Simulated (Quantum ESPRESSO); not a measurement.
WN2 under changes of volume

One of the cells (13.180 Å³/atom); the others are scaled copies at fixed shape and fractional positions:

```xyz
3
Lattice="1.4450 0.8343 5.4667 -1.4450 0.8343 5.4667 0.0000 -1.6685 5.4667" Properties=species:S:1:pos:R:3 pbc="T T T"
W     0.0000    0.0000    0.0000
N     0.0000    0.0000   13.4972
N     0.0000    0.0000    2.9028
```

```yaml
Program: Quantum ESPRESSO 7.5
Functional: LDA
Potentials_or_basis: GBRV 1.5 LDA
Cutoff: 762 eV
Density_cutoff: 6095 eV
k_mesh: 11 × 11 × 11
Occupations: fermi-dirac, width 0.05 eV
Spin: no spin polarisation
```

```tsv
volume (Å³/atom)	energy over the lowest point (meV/atom)	pressure (GPa)
12.390	0.00	-22.0
12.653	37.81	-24.3
12.917	79.24	-26.4
13.180	123.93	-28.2
13.444	171.52	-29.9
13.708	221.67	-31.3
13.971	?	?
```

**Question.** What does the run at 13.971 Å³/atom give?

**Answer.** Energy over the lowest point 274.05 meV/atom; pressure -32.5 GPa.

Worked out: A Birch-Murnaghan fit of order 3 (a polynomial in V^(-2/3)) to the other rows has no minimum within the range. It gives 273.86 meV/atom at 13.971 Å³/atom, against the run's 274.05, and -dE/dV = -32.4 GPa, against -32.5.

Energies are extrapolated to zero smearing.

Caveats: the cell as given lies far from equilibrium (some runs).

Time and hardware: 7 timed runs behind this (LDA single point; inputs of 3 atoms) needed 64 to 75 s of wall time each (median 69 s), on 2 MPI ranks of Intel Xeon 6975P-C (Granite Rapids). Launch command: `OMP_NUM_THREADS=1 mpirun -n 2 pw.x -nk 2 -in pw.in > pw.out`. The hosts were shared, so the times are rough.
